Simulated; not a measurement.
# MoP₂: a faulty run and its cure

The input below was meant for crystalline MoP₂, with PBE, plane waves and PAW.

```yaml
crystal:
  lattice:
    - [1.5816962839, -5.5984783355, 0.0]
    - [1.5816962839, 5.5984783355, 0.0]
    - [0.0, 0.0, 4.99442287]
  atoms:
    - { symbol: Mo, position: [0.90647496, 0.09352504, 0.49906604] }
    - { symbol: Mo, position: [0.09352504, 0.90647496, 0.99906604] }
    - { symbol: P, position: [0.5691203, 0.4308797, 0.38022744] }
    - { symbol: P, position: [0.4308797, 0.5691203, 0.88022744] }
    - { symbol: P, position: [0.29964667, 0.70035333, 0.19570753] }
    - { symbol: P, position: [0.70035333, 0.29964667, 0.69570753] }
basis:
  ecutwfc: 420
kpoints:
  mp_grid: { grid: [12, 12, 8] }
hamiltonian:
  xc: pbe
scf:
  occupations: { method: fixed }
output:
  forces: true
  stress: true
  eigenvalues: true
```

Command:

```bash
dft run input.yaml --threads 1 --pin off --max-ram 2560MiB --backend cpu --events-out ev --progress --plain --runs-dir out
```

Output, shortened (HF is the Harris–Foulkes energy, dr2 the density residual in eV):

```text
Pseudopotential: Mo, paw, valence charge 14, recommended cutoff 420 eV (normal)
Pseudopotential: P, paw, valence charge 5, recommended cutoff 420 eV (normal)
Crystal: 6 atoms, lattice volume = 88.452 Å³
Basis set: ecut = 420 eV, 1743 PW (Γ), exchange–correlation on 80×80×72 points (8 copies of the dense FFT grid, shifted against one another)
Bands: 30, of which v1, the nominal top of the filled ones, is band 24 counted from 1 (23 counted from 0)
Symmetry: 4 space group operations
Space group: Cmc21 (ITA 36), of the structure as read, at distance tolerance 4.5e-5 Å
k-points: 215 of 1152 (time reversal used)
Initial density: superposition of atomic densities, corrected by the library's trained network
SCF iter   1: HF=-12938.006829 eV  Δρ=7.47e-3  dr2=3.43e-2
SCF iter   2: HF=-12938.004439 eV  Δρ=3.73e-3  dr2=7.27e-3
SCF iter   3: HF=-12938.004671 eV  Δρ=1.55e-3  dr2=1.69e-3
SCF iter   4: HF=-12938.004665 eV  Δρ=2.69e-4  dr2=5.52e-5
SCF iter   5: HF=-12938.004662 eV  Δρ=5.99e-5  dr2=2.72e-6
SCF iter   6: HF=-12938.004663 eV  Δρ=1.20e-5  dr2=1.33e-7
SCF iter   7: F=-12938.004663 eV  HF=-12938.004663 eV  Δρ=2.70e-6  dr2=5.35e-9
SCF 1 converged in 7 iterations: F = -12938.004663 eV  dr2 = 5.35e-9
SCF converged after 7 iterations
Free energy (F): -12938.004663 eV
E sigma→0 (E₀):  -12938.004663 eV
Fermi energy:    14.739665 eV
--- Forces (eV/Å), atoms counted from 1 ---
  atom   1  Mo     0.00000000     0.10043397    -0.05480296
  atom   2  Mo     0.00000000    -0.10043397    -0.05480296
  atom   3  P      0.00000000     0.06110377    -0.08095025
  atom   4  P      0.00000000    -0.06110377    -0.08095025
  atom   5  P      0.00000000     0.33997907     0.13575987
  atom   6  P      0.00000000    -0.33997907     0.13575987
--- Stress (GPa, compression-positive) ---
       -0.606831       0.000000       0.000000
        0.000000       2.539519       0.000000
        0.000000       0.000000       1.882241
  P = ⅓ Tr σ = 1.2716 GPa (12.716 kbar)
```

Task: The run finished without an error. What is wrong all the same?

Result: The fault is fixed occupations on a metal. Bands cross the Fermi level, so no fixed count of filled bands holds at every k-point. The cure is a smearing.

Mended input, as a difference:

```diff
 scf:
-  occupations: { method: fixed }
+  occupations: { method: gaussian, width: 0.1 }
```

The mended run converges, with a largest force of 0.320 eV/Å, a pressure of 1.33 GPa. The faulty run's energy lay 5.08 meV per atom higher. The faulty run also carried warnings: band overlap at count; metallic iterate.

The mended run took 51 s on 1 thread of Intel(R) Xeon(R) Processor @ 2.70GHz (shared host), peak memory 0.68 GiB.